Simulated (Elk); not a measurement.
Write an ASE script for Elk 11.2.3 (patched build) that does the following.

```
Task                : equation of state
Functional          : PBE
Dispersion          : D4
Potentials or basis : APW+lo
rgkmax              : 8
k mesh              : 10 × 10 × 10
Occupations         : fermi-dirac, width 0.05 eV
Spin                : no spin polarisation
Muffin-tin radii    : In 2.6 bohr
gmaxvr              : 14
lmaxapw             : 9
lmaxo               : 8
nrmtscf             : 1.5
nempty              : 8
epspot              : 1e-06
epsengy             : 1e-05
maxscl              : 120
tforce              : yes
```

In:

```
In
1.0
    -1.88253    1.88253    1.88253
     1.88253   -1.88253    1.88253
     1.88253    1.88253   -1.88253
In
1
Direct
  0.00000 0.00000 0.00000
```

This isn't the form of In at room conditions, which is tetragonal.

One way to write it, as run:

run.py

```python
from ase.io import read
from dftd3.ase import DFTD3
from dftd4.ase import DFTD4
from ase.calculators.elk import ELK, ElkProfile

atoms = read("POSCAR", format="vasp")
params = {
    'tasks': [[0]],
    'xctype': 20,
    'ngridk': [10, 10, 10],
    'rgkmax': 8.0,
    'gmaxvr': 14.0,
    'lmaxapw': 9,
    'lmaxo': 8,
    'nrmtscf': 1.5,
    'nempty': 8,
    'epspot': 1e-06,
    'epsengy': 1e-05,
    'maxscl': 120,
    'stype': 3,
    'swidth': 0.001837466,
    'tforce': True,
}
atoms.calc = ELK(profile=ElkProfile(command="elk", sppath="./"), directory=".", **params)
print("forces (eV/A)")
print(atoms.get_forces().round(5))
print("energy (eV)", atoms.get_potential_energy())
for name, calc in [('D3', DFTD3(method='pbe', damping='d3zero')), ('D3(BJ)', DFTD3(method='pbe', damping='d3bj')), ('D4', DFTD4(method='pbe'))]:
    copy = atoms.copy()
    copy.calc = calc
    print("dispersion", name, "energy (eV)", copy.get_potential_energy())
print("Fermi level (eV)", atoms.calc.get_fermi_level())
```

Potentials or basis: APW+lo.

The run is started by

```bash
$ OMP_NUM_THREADS=4 python run.py
```

Results of the run:

```
Equilibrium volume : 26.23 Å³/atom (rough: see the caveat)
Bulk modulus       : 37 GPa (rough)
```

Caveat: the basis is too light for moduli; the fit is doubtful: noisy points or a state that changes with volume.

It took 58 s on 4 threads of Arm Neoverse N1 (shared host).
